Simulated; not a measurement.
# YbSiAu with scf.n_extra_bands, basis.ecutwfc changed

Computed with a plane-wave PAW code (scalar-relativistic, PAW set soft_2): PBEsol, no spin polarisation, 420 eV cutoff, k-mesh 3×3×3. These are the settings of the reference run.

Cell:

```
cell
1.0
    -4.3616    6.9473    0.0000
    -4.3616   -6.9473    0.0000
     4.3616    0.0000    7.5111
Yb Si Au
8 8 8
Direct
  0.8182 0.8182 0.6363
  0.5682 0.0682 0.1363
  0.3182 0.3182 0.6363
  0.0682 0.5682 0.1363
  0.3551 0.3551 0.2101
  0.1051 0.6051 0.7101
  0.8551 0.8551 0.2101
  0.6051 0.1051 0.7101
  0.8259 0.5118 0.3378
  0.5759 0.7618 0.8378
  0.3259 0.0118 0.3378
  0.0759 0.2618 0.8378
  0.2618 0.0759 0.8378
  0.0118 0.3259 0.3378
  0.7618 0.5759 0.8378
  0.5118 0.8259 0.3378
  0.6136 0.3945 0.0081
  0.3636 0.6445 0.5081
  0.1136 0.8945 0.0081
  0.8636 0.1445 0.5081
  0.8945 0.1136 0.0081
  0.6445 0.3636 0.5081
  0.3945 0.6136 0.0081
  0.1445 0.8636 0.5081
```

The reference run of this cell is solved again as a single point with these keys changed:

| key | reference run | changed run |
| --- | --- | --- |
| scf.n_extra_bands | not typed | 16 |
| basis.ecutwfc | 420 | 33.1 Ry |

Q: How does the changed run end?

A: 

| quantity | reference run | changed run |
| --- | --- | --- |
| energy, changed less reference (meV an atom) | 0 | -0.5 |
| pressure (GPa) | 0.0 | 0.0 |
| largest force (eV/Å) | 0.05 | 0.05 |
| gap on the mesh (eV) | 0.00 | 0.00 |

The results hardly move, so these settings together matter little here. It took 10 iterations from the trained starting density.

Caveats: the reference run: 4f shell without a U, which puts 4f levels too near the Fermi level; a single point, atoms not relaxed again.

Run times: 3 timed runs behind this (inputs of 6 to 24 atoms) took 19 to 73 s of wall time each, on 8 threads of Arm Neoverse V2. Of these: PBEsol single point (24 atoms), 19 s; PBEsol cell relaxation (6 atoms), 73 s. Launch command: `dft run input.yaml --threads 8 --pin off --max-ram 14336MiB --backend cpu --events-out ev --progress --plain --runs-dir out`. Each time covers all that its run computed. The hosts were shared, and the program was a development build.
